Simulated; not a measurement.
# Ba2NCl: how the settings move a relaxation

Aim: see which settings change the result for Ba2NCl, by how much, and at what cost.

Computed with an electronic-structure code (reference: DFT, PBEsol, PAW with the program's default frozen-core files, scalar-relativistic; relaxation of cell and atoms, unless a step's input says otherwise).

**1. The starting structure**

The structure is trigonal, space group R-3m (No. 166). The conventional cell has a = 4.132 Å, b = 4.132 Å, c = 22.944 Å, α = 90.00°, β = 90.00°, γ = 120.00°. Ba (site symmetry 3m) has 3 N at 2.81 Å and 3 Cl at 3.34 Å in its first shell of neighbours. Around N (site symmetry -3m) lie 6 Ba at 2.81 Å. Cl (site symmetry -3m) is surrounded by 6 Ba at 3.34 Å.

As a file:

```xyz
4
Lattice="2.0661 1.1929 7.6479 -2.0661 1.1929 7.6479 0.0000 -2.3858 7.6479" Properties=species:S:1:pos:R:3 pbc="T T T"
Ba    0.0000    0.0000    5.3105
Ba    0.0000    0.0000   17.6333
N     0.0000    0.0000   11.4719
Cl    0.0000    0.0000    0.0000
```

**2. The reference run**

File input.yaml:

```yaml
crystal:
  lattice:
    - [2.0661315993, 1.19288163504, 7.64794148]
    - [-2.0661315993, 1.19288163504, 7.64794148]
    - [0.0, -2.38576327007, 7.64794148]
  atoms:
    - { symbol: Ba, position: [0.23145582, 0.23145582, 0.23145582] }
    - { symbol: Ba, position: [0.76854418, 0.76854418, 0.76854418] }
    - { symbol: "N", position: [0.5, 0.5, 0.5] }
    - { symbol: Cl, position: [0.0, 0.0, 0.0] }
kpoints:
  mp_grid: { grid: [10, 10, 10] }
scf:
  occupations: { method: fermi_dirac, width: 0.1 }
hamiltonian:
  xc: pbesol
  pseudopotentials: { kind: paw }
relax:
  f_tol: 0.002
  max_steps: 80
  cell: {}
output:
  forces: true
  stress: true
```

Run with:

```sh
$ dft run input.yaml --threads 2 --pin off --max-ram 6144MiB --backend cpu --events-out ev --progress --plain --runs-dir out
```

From the output:

```text
[...]
Basis set: ecut = 420 eV, 2197 PW (Γ), FFT grids on a1−a3, a2−a3, a3, exchange–correlation on 60×60×108 points (8 copies of the dense FFT grid, shifted against one another)
[...]
k-points: 116 of 1000
[...]
SCF iter   1: F=—  HF=-13170.084897 eV  |F-HF|=—  |Δ(HF+E_count)|=         —  Δρ=8.18e-3  dr2=1.13e-1  ethr=1.77e-3  ⟨swp⟩=6.9  Hψ=12969  notcnv=0
preconditioner: auto → Resta (q_TF=auto, 2.211 Å⁻¹)  ε∞=3.7  [insulator: Δε(μ)=0.864 eV  Ē_g=11.202 eV  σ=0.100 eV  W_gap=0.95  n_scr=22 (ndim 8)  ℏωp=18.5 eV  f_vac=0.016  D(μ)=0.03/eV (n_scr^D=0)  ε∞_Penn≈3.7]
SCF iter   2: F=—  HF=-13170.073907 eV  |F-HF|=—  |Δ(HF+E_count)|=   1.10e-2  Δρ=5.88e-3  dr2=4.93e-2  ethr=3.53e-4  ⟨swp⟩=2.2  Hψ=4520  notcnv=0
[...]
relax step   1: F+E_penalty+E_count = -13170.06639527 eV  Δ(F+E_penalty+E_count) = +0.000e0 eV  max|allowed force component| = 1.825e-1 eV/Å  Δτ_max = 0.0000 Å  P = -2.415 GPa  Ω = 113.097 Å³  (7 SCF iters, dr2 threshold 1.00e-7 eV, accepted)
[...]
Basis set: ecut = 420 eV, 1999 PW (Γ), FFT grids on a1−a3, a2−a3, a3, exchange–correlation on 60×60×108 points (8 copies of the dense FFT grid, shifted against one another)
[...]
relax step   2: F+E_penalty+E_count = -13169.84866718 eV  Δ(F+E_penalty+E_count) = +2.177e-1 eV  max|allowed force component| = 1.548e0 eV/Å  Δτ_max = 0.1327 Å  P = +4.277 GPa  Ω = 102.142 Å³  energy of the carried Pulay correction = +6.080e-3 eV  (8 SCF iters
[...]
Basis set: ecut = 420 eV, 2077 PW (Γ), FFT grids on a1−a3, a2−a3, a3, exchange–correlation on 60×60×108 points (8 copies of the dense FFT grid, shifted against one another)
[...]
relax step   3: F+E_penalty+E_count = -13170.10930761 eV  Δ(F+E_penalty+E_count) = -4.291e-2 eV  max|allowed force component| = 2.892e-1 eV/Å  Δτ_max = 0.0290 Å  P = +0.032 GPa  Ω = 106.423 Å³  energy of the carried Pulay correction = +3.631e-3 eV  (11 SCF ite
[...]
relax step   4: F+E_penalty+E_count = -13170.11643689 eV  Δ(F+E_penalty+E_count) = -7.129e-3 eV  max|allowed force component| = 4.572e-2 eV/Å  Δτ_max = 0.0326 Å  P = +0.034 GPa  Ω = 107.133 Å³  energy of the carried Pulay correction = +3.235e-3 eV  (6 SCF iter
[...]
Basis set: ecut = 420 eV, 2089 PW (Γ), FFT grids on a1−a3, a2−a3, a3, exchange–correlation on 60×60×108 points (8 copies of the dense FFT grid, shifted against one another)
[...]
relax step   5: F+E_penalty+E_count = -13170.11751355 eV  Δ(F+E_penalty+E_count) = -1.077e-3 eV  max|allowed force component| = 2.955e-3 eV/Å  Δτ_max = 0.0027 Å  P = -0.048 GPa  Ω = 107.169 Å³  energy of the carried Pulay correction = +3.215e-3 eV  (6 SCF iter
[...]
relax step   6: F+E_penalty+E_count = -13170.11765528 eV  Δ(F+E_penalty+E_count) = -1.417e-4 eV  max|allowed force component| = 5.546e-5 eV/Å  Δτ_max = 0.0004 Å  P = +0.006 GPa  Ω = 107.035 Å³  energy of the carried Pulay correction = +3.289e-3 eV  (5 SCF iter
[...]
SCF iter   6: F=-13170.115142 eV  HF=-13170.115142 eV  |F-HF|=3.64e-12  |Δ(HF+E_count)|=  1.18e-10  Δρ=7.07e-8  dr2=9.46e-12  ethr=1.00e-12  ⟨swp⟩=4.0  Hψ=8363  notcnv=0
[...]
relax step   7: F+E_penalty+E_count = -13170.11514244 eV  Δ(F+E_penalty+E_count) = +2.513e-3 eV  max|allowed force component| = 1.885e-4 eV/Å  Δτ_max = 0.0000 Å  P = -0.034 GPa  Ω = 107.035 Å³  stress off target by 3.67e-2 GPa  SCF on the basis re-selected at 
[...]
SCF converged after 6 iterations
Free energy (F): -13170.115142 eV
[...]
E sigma→0 (E₀):  -13170.114330 eV
[...]
Fermi energy:    8.805076 eV
[...]
  P = ⅓ Tr σ = -0.0337 GPa (-0.337 kbar)
--- Relaxed structure (6 steps of the walk, 5 accepted, 1 SCFs on fresh bases) ---
[...]
```

Run time: 22 s. Hardware: 2 threads of AMD EPYC 9R45 (Zen 5), shared host; peak memory 0.62 GiB.

**3. The same system, input altered**

Changes to input.yaml since step 2:

```diff
@@ -11,5 +11,5 @@
 kpoints:
-  mp_grid: { grid: [10, 10, 10] }
+  mp_grid: { grid: [6, 6, 6], shift: [0.5, 0.5, 0.5] }
 scf:
-  occupations: { method: fermi_dirac, width: 0.1 }
+  occupations: { method: fixed }
 hamiltonian:
@@ -24 +24,5 @@
   stress: true
+  write_density: true
+  write_potential: true
+  elf: true
+  volumetric_format: npy
```

Run with:

```sh
$ dft run input.yaml --threads 2 --pin off --max-ram 6144MiB --backend cpu --events-out ev --progress --plain --runs-dir out
```

What it wrote (excerpt; [...] marks lines left out):

```text
[...]
Pseudopotentials: kind: paw
Pseudopotential: Ba, paw, valence charge 10, recommended cutoff 420 eV (normal), Ba.paw
Pseudopotential: N, paw, valence charge 5, recommended cutoff 420 eV (normal), N.paw
Pseudopotential: Cl, paw, valence charge 7, recommended cutoff 420 eV (normal), Cl.paw
Functional definition: PBEsol
[...]
Crystal: 4 atoms, lattice volume = 113.097 Å³
Basis set: ecut = 420 eV, 2197 PW (Γ), FFT grids on a1−a2, a2, −a2+a3, exchange–correlation on 60×108×60 points (8 copies of the dense FFT grid, shifted against one another)
Bands: 20, of which v1, the nominal top of the filled ones, is band 16 counted from 1 (15 counted from 0)
Symmetry: 12 space group operations
Space group: R-3m (ITA 166), of the structure as read, at distance tolerance 4.8e-5 Å
k-points: 28 of 216
[...]
SCF iter   1: F=—  HF=-13170.084729 eV  |F-HF|=—  |Δ(HF+E_count)|=         —  Δρ=8.19e-3  dr2=1.13e-1  ethr=1.77e-3  ⟨swp⟩=5.0  Hψ=2599  notcnv=0  defer=44
[...]
relax step   1: F+E_penalty+E_count = -13170.06615509 eV  Δ(F+E_penalty+E_count) = +0.000e0 eV  max|allowed force component| = 1.834e-1 eV/Å  Δτ_max = 0.0000 Å  P = -2.414 GPa  Ω = 113.097 Å³  (7 SCF iters, dr2 threshold 1.00e-7 eV, accepted)
[...]
Free energy (F): -13170.114861 eV
[...]
E sigma→0 (E₀):  -13170.114861 eV
Fermi energy:    8.234301 eV
[...]
--- Forces (eV/Å), atoms counted from 1 ---
  atom   1  Ba    -0.00000000    -0.00000000    -0.00015434
  atom   2  Ba     0.00000000     0.00000000     0.00015434
  atom   3  N      0.00000000     0.00000000     0.00000000
  atom   4  Cl     0.00000000     0.00000000     0.00000000
[...]
--- Stress (GPa, compression-positive) ---
       -0.037022       0.000000      -0.000000
        0.000000      -0.037022       0.000000
       -0.000000       0.000000      -0.026836
  P = ⅓ Tr σ = -0.0336 GPa (-0.336 kbar)
--- Band table (eV; the first three rows and the last of 28) ---
  k-point 0: bands = ["-18.6771", "-18.4946", "-7.9907", "-4.9199", "-3.5012", "-3.4921", "-3.4921", "-3.3648", "-3.3648", "-1.5140", "3.6267", "4.3839", "4.3839", "6.9602", "7.5471", "7.5471", "10.0920", "10.8863", "11.5843", "11.5843"]
[...]
--- Relaxed structure (6 steps of the walk, 5 accepted, 1 SCFs on fresh bases) ---
  F+E_penalty+E_count = -13170.11486130 eV   max|allowed force component| = 1.543e-4 eV/Å   (the final SCF, on the basis selected at the relaxed cell)
  cell:  # Å, volume = 107.0427 Å³
    - [2.024082251930175, 1.168604433015474, 7.542411433622896]
    - [-2.024082251930175, 1.168604433015474, 7.542411433622896]
    - [-1.5862420224071154e-33, -2.337208866026016, 7.542411433623659]
  atoms:
    - { symbol: Ba, position: [0.23139003706806716, 0.23139003706806716, 0.2313900370680671] }
    - { symbol: Ba, position: [0.7686099629319328, 0.7686099629319328, 0.7686099629319327] }
    - { symbol: N, position: [0.5, 0.5, 0.5] }
    - { symbol: Cl, position: [2.26822273746821e-19, 2.26822273746821e-19, 2.2682227374704843e-19] }
```

Wall time 5.8 s (2 threads of AMD EPYC 9R45 (Zen 5), shared host); peak memory 0.49 GiB.

**4. Checking the result**

The program finished normally. Convergence says nothing about whether the input makes sense.

Fixed occupations are right only where a gap separates filled from empty bands at every k-point. This system has one (0.94 eV on the mesh), so they are sound here.

The occupations need no remedy; a run with other occupations serves as a check.

Changing the k-point mesh and smearing moves the energy by -0.1 meV/atom (σ→0 values), and the gap on the mesh goes from 0.90 to 0.94 eV. More than one kind of setting changed, and this run alone doesn't tell their shares apart. A gap read on a mesh depends on which points the mesh holds, and a coarse mesh shifts the density too.

**5. A run with other settings**

Changes to input.yaml since step 2:

```diff
@@ -11,5 +11,5 @@
 kpoints:
-  mp_grid: { grid: [10, 10, 10] }
+  mp_grid: { grid: [6, 6, 6] }
 scf:
-  occupations: { method: fermi_dirac, width: 0.1 }
+  occupations: { method: fixed }
 hamiltonian:
@@ -17,2 +17,3 @@
   pseudopotentials: { kind: paw }
+  dispersion: d3bjatm
 relax:
```

Run with:

```sh
$ dft run input.yaml --threads 2 --pin off --max-ram 6144MiB --backend cpu --events-out ev --progress --plain --runs-dir out
```

What it wrote (excerpt; [...] marks lines left out):

```text
[...]
Pseudopotentials: kind: paw
Pseudopotential: Ba, paw, valence charge 10, recommended cutoff 420 eV (normal), Ba.paw
Pseudopotential: N, paw, valence charge 5, recommended cutoff 420 eV (normal), N.paw
Pseudopotential: Cl, paw, valence charge 7, recommended cutoff 420 eV (normal), Cl.paw
Functional definition: PBEsol
[...]
Crystal: 4 atoms, lattice volume = 113.097 Å³
Basis set: ecut = 420 eV, 2197 PW (Γ), FFT grids on a1−a3, a2−a3, a3, exchange–correlation on 60×60×108 points (8 copies of the dense FFT grid, shifted against one another)
Bands: 20, of which v1, the nominal top of the filled ones, is band 16 counted from 1 (15 counted from 0)
Symmetry: 12 space group operations
Space group: R-3m (ITA 166), of the structure as read, at distance tolerance 4.8e-5 Å
k-points: 32 of 216
[...]
--- Stress (GPa, compression-positive) ---
       -0.000238       0.000000      -0.000000
        0.000000      -0.000238      -0.000000
       -0.000000      -0.000000      -0.000551
  P = ⅓ Tr σ = -0.0003 GPa (-0.003 kbar)
--- Relaxed structure (8 steps of the walk, 7 accepted, 2 SCFs on fresh bases) ---
  F+E_penalty+E_count = -13171.17602004 eV   max|allowed force component| = 3.857e-4 eV/Å   (the final SCF, on the basis selected at the relaxed cell)
  cell:  # Å, volume = 103.3794 Å³
    - [1.9981172893532897, 1.153613554882196, 7.474829138240433]
    - [-1.9981172893532897, 1.153613554882196, 7.474829138240433]
    - [2.04413431456099e-33, -2.3072271097595047, 7.474829138241187]
  atoms:
    - { symbol: Ba, position: [0.23184638996380633, 0.23184638996380633, 0.23184638996380635] }
    - { symbol: Ba, position: [0.7681536100361939, 0.7681536100361939, 0.768153610036194] }
    - { symbol: N, position: [0.5, 0.5, 0.5000000000000001] }
    - { symbol: Cl, position: [-2.2445954172859825e-19, -2.2445954172859806e-19, -2.2445954172890337e-19] }
```

Wall time 8 s (2 threads of AMD EPYC 9R45 (Zen 5), shared host); peak memory 0.49 GiB.

**6. A look at that input**

The run converged and reported no error. Convergence says nothing about whether the input makes sense.

Fixed occupations are right only where a gap separates filled from empty bands at every k-point. This system has one (0.80 eV on the mesh), so they are sound here.

The occupations need no remedy; a run with other occupations serves as a check.

Changing the k-point mesh, smearing and dispersion term moves the energy by -265.4 meV/atom (σ→0 values), and the gap on the mesh goes from 0.90 to 0.80 eV and the final volume goes from 107.04 to 103.38 Å³. More than one kind of setting changed, and this run alone doesn't tell their shares apart. A gap read on a mesh depends on which points the mesh holds, and a coarse mesh shifts the density too. Cost: 68 SCF cycles against 49, 8 s against 22 s.

**7. All runs together**

| run | ending | energy change | pressure (GPa) | gap (eV) | force (eV/Å) | cycles | time |
| --- | --- | --- | --- | --- | --- | --- | --- |
| reference | converged | 0 | 0.0 | 0.90 | 0.00 | 49 | 22 s |
| 1: mp_grid.grid [6, 6, 6], mp_grid.shift [0.5, 0.5, 0.5], occupations.method fixed | converged | -0.1 meV/atom (σ→0) | 0.0 | 0.94 | 0.00 | 48 | 5.8 s |
| 2: mp_grid.grid [6, 6, 6], occupations.method fixed, dispersion d3bjatm | converged | -265.4 meV/atom (σ→0) (dispersion and other settings together) | 0.0 | 0.80 | 0.00 | 68 | 8 s |

Times don't compare one to one where runs were asked for different outputs or read a saved state (see the inputs); cycles may leave out searches for a lower state.

«mp_grid.grid [6, 6, 6], mp_grid.shift [0.5, 0.5, 0.5], occupations.method fixed» moves the energy by -0.1 meV/atom. The gap of the reference lacks spin-orbit coupling, though the cell holds Ba.

These are semilocal Kohn-Sham gaps, which aren't the measured quantity. Such gaps usually fall short of the measured ones.
